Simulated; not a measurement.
# Si (Fd-3m): a series of runs

Runs on Si. Level: r2SCAN+D4. Tasks: single point, equation of state.

All numbers are computed with an electronic-structure code; they aren't measurements. Logs are shortened: lines on timing, memory, paths and dates and some standing lists are left out, and cuts for length are marked.

**1. Starting point**

The structure is cubic, space group Fd-3m (No. 227). Conventional cell: a = 5.444 Å, b = 5.444 Å, c = 5.444 Å, α = 90.00°, β = 90.00°, γ = 90.00°. Si (site symmetry -43m) has 4 Si at 2.36 Å as nearest neighbours.

**2. Single point, r2SCAN+D4, 18.95 Å³/atom (volume scaled by 0.94)**

Contents of input.yaml:

```yaml
crystal:
  lattice:
    - [0.0, 2.6662876123, 2.6662876123]
    - [2.6662876123, 0.0, 2.6662876123]
    - [2.6662876123, 2.6662876123, 0.0]
  atoms:
    - { symbol: Si, position: [0.5, 0.5, 0.5] }
    - { symbol: Si, position: [0.75, 0.75, 0.75] }
hamiltonian:
  xc: r2scan
  pseudopotentials: { kind: paw }
  dispersion: d4
kpoints:
  mp_grid: { grid: [8, 8, 8] }
scf:
  occupations: { method: fermi_dirac, width: 0.05 }
output:
  forces: true
  stress: true
  eigenvalues: true
```

Potentials or basis: built-in PAW.

Launch:

```sh
dft run input.yaml --threads 2 --pin off --max-ram 5120MiB --backend cpu --events-out ev --progress --plain --runs-dir out
```

The log of the run:

```text
Warning: RAYON_NUM_THREADS=2 ignored (pool sized by the plan → 2); use --threads N
Engine: dft, aarch64-unknown-linux-gnu
Pseudopotentials: kind: paw
Pseudopotential: Si, paw, valence charge 4, recommended cutoff 500 eV (meta_gga), Si.paw
Functional definition: r2SCAN
  parameter k0 = 0.174
  parameter k1 = 0.065
  parameter a1 = 4.9479
  exchange = r2scan_x(k0 = k0, k1 = k1, a1 = a1)
  correlation = r2scan_c
Crystal: 2 atoms, lattice volume = 37.910 Å³
Basis set: ecut = 500 eV, 941 PW (Γ), exchange–correlation on 120×120×120 points (64 copies of the dense FFT grid, shifted against one another)
Bands: 8, of which v1, the nominal top of the filled ones, is band 4 counted from 1 (3 counted from 0)
Symmetry: 48 space group operations
Space group: Fd-3m (ITA 227), of the structure as read, at distance tolerance 3.4e-5 Å
k-points: 29 of 512
Non-local potential: Si, projectors of the file, l = 0: 2, l = 1: 2, l = 2: 2
PAW form: soft (Blöchl's): semilocal exchange-correlation on the pseudo side does not see the compensation charge
PAW frozen core: Si, regenerated for the run's functional (the file was generated under x = pbe(κ = 0.804, μ = 0.2195149727645171), c = pbe(β = 0.06672455060314922))
PAW one-centre angular grid: Si, 302 points (default); XC on 160 Gauss nodes
Initial density: superposition of atomic densities (neutral atoms: chi_scale 0, normalization atom), corrected by the library's trained network
Initial wavefunctions: pseudopotential atomic-orbital guess
Functional: x = r2scan, c = r2scan; τ floored in thin density (d = 2e-4 eV/Å³)
SCF iter   1: F=—  HF=-1278.311519 eV  |F-HF|=—  |Δ(HF+E_count)|=         —  Δρ=3.47e-3  dr2=2.76e-3  dr2_τ=1.52e-2  ethr=1.77e-3  ⟨swp⟩=5.9  Hψ=2126  notcnv=0
preconditioner: auto → none  [insulator: Δε(μ)=0.678 eV  Ē_g=10.360 eV  σ=0.050 eV  W_gap=1.00  n_scr=8 (ndim 8)  ℏωp=17.1 eV  f_vac=0.000  D(μ)=0.00/eV (n_scr^D=0)  ε∞_Penn≈3.7]
SCF iter   2: F=—  HF=-1278.330669 eV  |F-HF|=—  |Δ(HF+E_count)|=   1.91e-2  Δρ=2.10e-3  dr2=1.03e-3  dr2_τ=6.18e-6  ethr=3.45e-5  ⟨swp⟩=2.0  Hψ=696  notcnv=0
SCF iter   3: F=—  HF=-1278.330674 eV  |F-HF|=—  |Δ(HF+E_count)|=   5.61e-6  Δρ=5.16e-4  dr2=6.00e-5  dr2_τ=1.19e-6  ethr=1.29e-5  ⟨swp⟩=1.0  Hψ=232  notcnv=0
SCF iter   4: F=—  HF=-1278.330698 eV  |F-HF|=—  |Δ(HF+E_count)|=   2.36e-5  Δρ=1.22e-4  dr2=2.98e-6  dr2_τ=2.17e-8  ethr=7.50e-7  ⟨swp⟩=1.9  Hψ=311  notcnv=0
SCF iter   5: F=—  HF=-1278.330700 eV  |F-HF|=—  |Δ(HF+E_count)|=   1.79e-6  Δρ=3.34e-5  dr2=2.17e-7  dr2_τ=2.08e-9  ethr=3.73e-8  ⟨swp⟩=1.7  Hψ=298  notcnv=0
SCF iter   6: F=-1278.330700 eV  HF=-1278.330700 eV  |F-HF|=6.88e-10  |Δ(HF+E_count)|=   1.69e-7  Δρ=2.26e-6  dr2=9.66e-10  dr2_τ=4.50e-12  ethr=1.25e-9  ⟨swp⟩=5.2  Hψ=1227  notcnv=0
SCF 1 converged in 6 iterations: F = -1278.330700 eV  dr2 = 9.66e-10
SCF converged after 6 iterations
Free energy (F): -1278.330700 eV
Harris-Foulkes:  -1278.330700 eV  (|F-HF|=6.88e-10)
Internal energy: -1278.330687 eV  (E = F + TS)
E sigma→0 (E₀):  -1278.330694 eV
Entropy (-TS):   -0.000013 eV (-0.006 meV/atom)
Fermi energy:    7.083149 eV
--- Per-component energies (eV) ---
  E_band       = 10.269863
  E_kinetic    = 82.997458
  E_local      = -50.148516  (includes V_loc(G=0)·N_el)
  E_nonlocal   = 50.925717
  E_hartree    = 14.292514
  E_xc         = -104.000619
  E_vxc        = -100.825997  (∫ρ·V_xc dr)
  E_paw        = -1039.257196  (= ΣΔE_a)
  E_vpaw       = -5.198341  (= ΣTr[D̂ρ^β])
  E_aug_tail   = 0.000008  (compensation charges beyond the density's cutoff)
  E_vtau       = 3.934527  (kinetic-family band-sum trace: ∫τ·v_τ [+ j·A + Jᵃ·Aᵃ] dr)
  E_ewald      = -232.737029
  E_disp       = -0.250158  (pairwise vdW)
  E_core_change = -0.152866  (= ΣΔE_core)
  E_smearing   = -0.000013  (= −TS)
  E_closure    = 0.000000  (closes the sum)
  Σ components = -1278.330700   (vs F -1278.330700, Δ=0.00e0)
--- Forces (eV/Å), atoms counted from 1 ---
  atom   1  Si    -0.00000000    -0.00000000    -0.00000000
  atom   2  Si     0.00000000     0.00000000    -0.00000000
  max |Σ_I F_I| component: 2.78e-17 eV/Å
--- Stress (GPa, compression-positive) ---
        5.938704      -0.000000      -0.000000
       -0.000000       5.938704      -0.000000
       -0.000000      -0.000000       5.938704
  P = ⅓ Tr σ = 5.9387 GPa (59.387 kbar)
--- Band table (eV; the first three rows and the last of 29) ---
  k-point 0: bands = ["-6.1868", "6.7509", "6.7509", "6.7509", "9.5135", "9.5135", "9.5135", "11.4158"]
  k-point 1: bands = ["-5.9617", "5.0808", "6.4273", "6.4273", "9.6735", "9.9883", "9.9883", "12.6088"]
  k-point 2: bands = ["-5.3038", "2.5579", "5.9060", "5.9060", "9.3011", "10.5361", "10.5361", "14.3766"]
  k-point 28: bands = ["-1.4086", "-1.4086", "2.4722", "2.4722", "11.3359", "11.3359", "12.3598", "12.3598"]
```

It took 1.2 s on 2 threads of Arm Neoverse V1, shared host; peak memory 0.37 GiB.

Results:

```yaml
Free_energy: -1278.3307 eV
Pressure: 5.9 GPa
Band_gap_on_the_k_mesh: 0.71 eV, indirect (least direct gap 2.76 eV)
```

Caveat: the PAW data sets come from PBE, with cores solved anew for the run's functional, which leaves a small shift of forces and pressure.

**3. Single point, r2SCAN+D4, 19.36 Å³/atom (volume scaled by 0.96)**

Edit input.yaml of step 2 so:

```diff
@@ -2,5 +2,5 @@
   lattice:
-    - [0.0, 2.6662876123, 2.6662876123]
-    - [2.6662876123, 0.0, 2.6662876123]
-    - [2.6662876123, 2.6662876123, 0.0]
+    - [0.0, 2.6850649043, 2.6850649043]
+    - [2.6850649043, 0.0, 2.6850649043]
+    - [2.6850649043, 2.6850649043, 0.0]
   atoms:
```

Potentials or basis: built-in PAW.

Launch:

```sh
dft run input.yaml --threads 2 --pin off --max-ram 5120MiB --backend cpu --events-out ev --progress --plain --runs-dir out
```

Run time: 1.3 s. Hardware: 2 threads of Arm Neoverse V1, shared host; peak memory 0.37 GiB.

The run converged. Its results:

```yaml
Free_energy: -1278.3543 eV
Pressure: 3.5 GPa
Band_gap_on_the_k_mesh: 0.74 eV, indirect (least direct gap 2.76 eV)
```

Caveat: the PAW data sets come from PBE, with cores solved anew for the run's functional, which leaves a small shift of forces and pressure.

**4. Single point, r2SCAN+D4, 19.76 Å³/atom (volume scaled by 0.98)**

Edit input.yaml of step 3 so:

```diff
@@ -2,5 +2,5 @@
   lattice:
-    - [0.0, 2.6850649043, 2.6850649043]
-    - [2.6850649043, 0.0, 2.6850649043]
-    - [2.6850649043, 2.6850649043, 0.0]
+    - [0.0, 2.7035831784, 2.7035831784]
+    - [2.7035831784, 0.0, 2.7035831784]
+    - [2.7035831784, 2.7035831784, 0.0]
   atoms:
```

Launch:

```sh
dft run input.yaml --threads 2 --pin off --max-ram 5120MiB --backend cpu --events-out ev --progress --plain --runs-dir out
```

Run time: 1.3 s. Hardware: 2 threads of Arm Neoverse V1, shared host; peak memory 0.37 GiB.

Results (log left out):

```
Free energy            : -1278.3659 eV
Pressure               : 1.2 GPa
Band gap on the k mesh : 0.78 eV, indirect (least direct gap 2.75 eV)
```

Caveat: the PAW data sets come from PBE, with cores solved anew for the run's functional, which leaves a small shift of forces and pressure.

**5. Single point, r2SCAN+D4, 20.16 Å³/atom**

Edit input.yaml of step 4 so:

```diff
@@ -2,5 +2,5 @@
   lattice:
-    - [0.0, 2.7035831784, 2.7035831784]
-    - [2.7035831784, 0.0, 2.7035831784]
-    - [2.7035831784, 2.7035831784, 0.0]
+    - [0.0, 2.7218511865, 2.7218511865]
+    - [2.7218511865, 0.0, 2.7218511865]
+    - [2.7218511865, 2.7218511865, 0.0]
   atoms:
```

Launch:

```sh
dft run input.yaml --threads 2 --pin off --max-ram 5120MiB --backend cpu --events-out ev --progress --plain --runs-dir out
```

Wall time 1.3 s (2 threads of Arm Neoverse V1, shared host); peak memory 0.38 GiB.

The run converged. Its results:

- Free energy: -1278.3670 eV
- Pressure: -0.8 GPa
- Band gap on the k mesh: 0.81 eV, indirect (least direct gap 2.74 eV)

Caveat: the PAW data sets come from PBE, with cores solved anew for the run's functional, which leaves a small shift of forces and pressure.

**6. Single point, r2SCAN+D4, 20.57 Å³/atom (volume scaled by 1.02)**

Edit input.yaml of step 5 so:

```diff
@@ -2,5 +2,5 @@
   lattice:
-    - [0.0, 2.7218511865, 2.7218511865]
-    - [2.7218511865, 0.0, 2.7218511865]
-    - [2.7218511865, 2.7218511865, 0.0]
+    - [0.0, 2.7398772164, 2.7398772164]
+    - [2.7398772164, 0.0, 2.7398772164]
+    - [2.7398772164, 2.7398772164, 0.0]
   atoms:
```

Potentials or basis: built-in PAW.

Launch:

```sh
dft run input.yaml --threads 2 --pin off --max-ram 5120MiB --backend cpu --events-out ev --progress --plain --runs-dir out
```

Wall time 1.3 s (2 threads of Arm Neoverse V1, shared host); peak memory 0.38 GiB.

It converged, with:

```yaml
Free_energy: -1278.3584 eV
Pressure: -2.6 GPa
Band_gap_on_the_k_mesh: 0.84 eV, indirect (least direct gap 2.73 eV)
```

Caveat: the PAW data sets come from PBE, with cores solved anew for the run's functional, which leaves a small shift of forces and pressure.

**7. Single point, r2SCAN+D4, 20.97 Å³/atom (volume scaled by 1.04)**

Edit input.yaml of step 6 so:

```diff
@@ -2,5 +2,5 @@
   lattice:
-    - [0.0, 2.7398772164, 2.7398772164]
-    - [2.7398772164, 0.0, 2.7398772164]
-    - [2.7398772164, 2.7398772164, 0.0]
+    - [0.0, 2.7576691254, 2.7576691254]
+    - [2.7576691254, 0.0, 2.7576691254]
+    - [2.7576691254, 2.7576691254, 0.0]
   atoms:
```

Launch:

```sh
dft run input.yaml --threads 2 --pin off --max-ram 5120MiB --backend cpu --events-out ev --progress --plain --runs-dir out
```

Run time: 1.3 s. Hardware: 2 threads of Arm Neoverse V1, shared host; peak memory 0.38 GiB.

It converged, with:

- Free energy: -1278.3413 eV
- Pressure: -4.2 GPa
- Band gap on the k mesh: 0.87 eV, indirect (least direct gap 2.72 eV)

Caveat: the PAW data sets come from PBE, with cores solved anew for the run's functional, which leaves a small shift of forces and pressure.

**8. Single point, r2SCAN+D4, 21.37 Å³/atom (volume scaled by 1.06)**

Edit input.yaml of step 7 so:

```diff
@@ -2,5 +2,5 @@
   lattice:
-    - [0.0, 2.7576691254, 2.7576691254]
-    - [2.7576691254, 0.0, 2.7576691254]
-    - [2.7576691254, 2.7576691254, 0.0]
+    - [0.0, 2.7752343705, 2.7752343705]
+    - [2.7752343705, 0.0, 2.7752343705]
+    - [2.7752343705, 2.7752343705, 0.0]
   atoms:
@@ -20 +20,5 @@
   eigenvalues: true
+  write_density: true
+  write_potential: true
+  elf: true
+  volumetric_format: npy
```

Launch:

```sh
dft run input.yaml --threads 2 --pin off --max-ram 5120MiB --backend cpu --events-out ev --progress --plain --runs-dir out
```

Run time: 1.5 s. Hardware: 2 threads of Arm Neoverse V1, shared host; peak memory 0.39 GiB.

Results (log left out):

* Free energy: -1278.3165 eV
* Pressure: -5.6 GPa
* Band gap on the k mesh: 0.90 eV, indirect (least direct gap 2.71 eV)

Caveat: the PAW data sets come from PBE, with cores solved anew for the run's functional, which leaves a small shift of forces and pressure.

**9. Equation of state, r2SCAN+D4**

Potentials or basis: built-in PAW.

This step only gathers the single runs of the series.

What came out:

```yaml
Equilibrium_volume: 20.00 Å³/atom
Bulk_modulus: 98 GPa
Pressure_derivative_of_the_bulk_modulus: 4.4
```

Energy against volume, from the lowest point:
```csv
volume (Å³/atom),energy (meV/atom)
18.955,18.14
19.358,6.36
19.761,0.52
20.165,0.00
20.568,4.27
20.971,12.84
21.375,25.24
```

Caveat: the PAW data sets were made with another functional, which shifts forces and pressure a little.
